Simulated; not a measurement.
Two states of CrF$_{3}$

```
Cr F
1.0
     2.39656    1.38365    4.41889
    -2.39656    1.38365    4.41889
     0.00000   -2.76730    4.41889
Cr F
2 6
Direct
  0.00000 0.00000 0.00000
  0.50000 0.50000 0.50000
  0.89190 0.60810 0.25000
  0.25000 0.89190 0.60810
  0.60810 0.25000 0.89190
  0.10810 0.39190 0.75000
  0.75000 0.10810 0.39190
  0.39190 0.75000 0.10810
```

Level: PBE, with U_eff = 1.55 eV on Cr d (all-electron-ortho-atomic projectors); 420 eV; 5×5×5 Γ-centred mesh; fermi-dirac occupations (width 0.0186 eV); the program, fixed geometry.

State A: Cr1 up, Cr2 down (collinear spin). State B: Cr1 up, Cr2 up (collinear spin).

Question: Compare the two self-consistent states.

Answer: State A is lower by 1.0 meV an atom at zero smearing.

```csv
state,free energy (meV/atom),largest moment in a small sphere (μB),net moment (μB/cell),gap on mesh (eV),pressure (GPa),largest force (eV/Å)
A,0.0,2.33,0.00,2.76,9.5,0.23
B,1.0,2.38,6.00,2.05,10.0,0.29
```

Origin: a database entry at a rescaled volume. Caveats: an odd or shifted mesh can miss the band edges, so this level's true gap may be smaller.

Time and hardware: of two timed runs behind this (inputs of 8 atoms), the shorter needed 1.8 min of wall time and the longer 2.1 min, on one thread (processor not recorded). The program was a development build.
